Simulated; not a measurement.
**RbTh₂Se₆**

The computed numbers are results of PBE, scalar-relativistic (no spin polarisation) in a plane-wave PAW code at 420 eV, Γ-centred 8×8×8 mesh, 0.05 eV Gaussian smearing. The datasets are the program's generated set soft_2.

```cif
data_structure
_symmetry_space_group_name_H-M 'Immm'
_symmetry_Int_Tables_number 71
_cell_length_a 4.2525
_cell_length_b 5.6162
_cell_length_c 22.9910
_cell_angle_alpha 90.000
_cell_angle_beta 90.000
_cell_angle_gamma 90.000
_cell_volume 549.10
loop_
_atom_site_label
_atom_site_type_symbol
_atom_site_symmetry_multiplicity
_atom_site_Wyckoff_symbol
_atom_site_fract_x
_atom_site_fract_y
_atom_site_fract_z
_atom_site_occupancy
Rb1 Rb 2 a 0.00000 0.00000 0.00000 1
Se1 Se 8 l 0.50000 0.25619 0.89112 1
Se2 Se 4 i 0.50000 0.50000 0.72856 1
Th1 Th 4 j 0.00000 0.50000 0.81975 1
```

The chain of runs began from a structure of the Materials Project database, expanded in volume; all values here are this work's own. Such entries can be computed or ordered models and not known phases.

The cell above was scaled in volume, and shape and atoms were relaxed at each volume within its symmetry. Energies are counted from the cell above.

```
V (Å³/atom)  ΔE (meV/atom)  P from the stress (GPa)
     29.285           5.40                     1.50
     29.895           1.28                     0.70
     30.505           0.00                     0.00
     31.115           1.22                    -0.62
     31.726           4.62                    -1.15
     32.641          13.19                    -1.83
```

Problem. Do the energies and the pressures agree? Compare −ΔE/ΔV between neighbouring points (1 meV/Å³ = 0.1602 GPa) with the mean of their pressures.

Solution. 
```tsv
interval (Å³/atom)	−ΔE/ΔV (GPa)	mean P (GPa)
29.29 to 29.90	1.1	1.1
29.90 to 30.51	0.3	0.4
30.51 to 31.12	-0.3	-0.3
31.12 to 31.73	-0.9	-0.9
31.73 to 32.64	-1.5	-1.5
```
They differ by 0.02 GPa at most.

Problem. What do the two routes give for V0, B0 and B0′?

Solution. A third-order Birch–Murnaghan fit of the energies: V0 = 30.50 Å³/atom, B0 = 33 GPa, B0′ = 5.8. A polynomial of P in ln V, with B = −dP/d ln V at P = 0: V0 = 30.51 Å³/atom, B0 = 33 GPa, B0′ = 5.5.

B0·V0 = 32.7 GPa × 30.50 Å³ = 6.23 eV/atom sets the scale: near the minimum ΔE ≈ ½ B0 V0 x², with x = V/V0 − 1, and a pressure of 0.3 GPa squeezes the volume by about 1 %. At the ends of the curve: x = −4.0 % predicts 4.9 meV/atom and the run gives 5.4; x = +7.0 % predicts 15.4 meV/atom and the run gives 13.2. The curve is steeper than the parabola on the compressed side and flatter on the expanded side: the bulk modulus rises with pressure.

For elements this heavy, spin–orbit coupling would shift levels and gaps; it isn't included here. The cell is a metal with an odd number of electrons, and spin polarisation wasn't tried.

The agreement between energies and stresses supports a modest bulk modulus of 33 GPa for this phase. The softness probably comes from the weakly bonded Rb layers between stiffer Th–Se slabs, though a volume curve alone cannot separate the two contributions.

The Se1 coordinate, y = 0.25619, places these atoms in nearly evenly spaced chains along b rather than in distinct diselenide pairs. With Rb⁺, Th⁴⁺ and selenide on Se2, the Se1 sublattice holds more electrons than diselenide pairs alone would need. The excess should enter Se–Se σ* states, weakening the bonds and leaving a partly filled chain band, which probably accounts for the metallic result.

This disagrees with the semiconducting behaviour and modulated Se chains known for this family. The likely cause is the small, symmetry-constrained cell, which averages over the longer-period ordering of short and long Se–Se contacts that could open a gap. The metallicity therefore probably belongs to the averaged structure, and the smooth compression curve is no evidence that this structure is stable against such a distortion.

Wall time of the runs with 9 atoms in the input, where recorded: PBE single point, 3.5 min; PBE fixed-volume relaxation (5 runs), 3.4 to 4.4 min each. They ran on 4 threads of Intel Xeon Platinum 8259CL (Skylake/Cascade Lake), where recorded. Each time covers all that its run computed. Some hosts were shared, so the times are rough. The program was a development build.
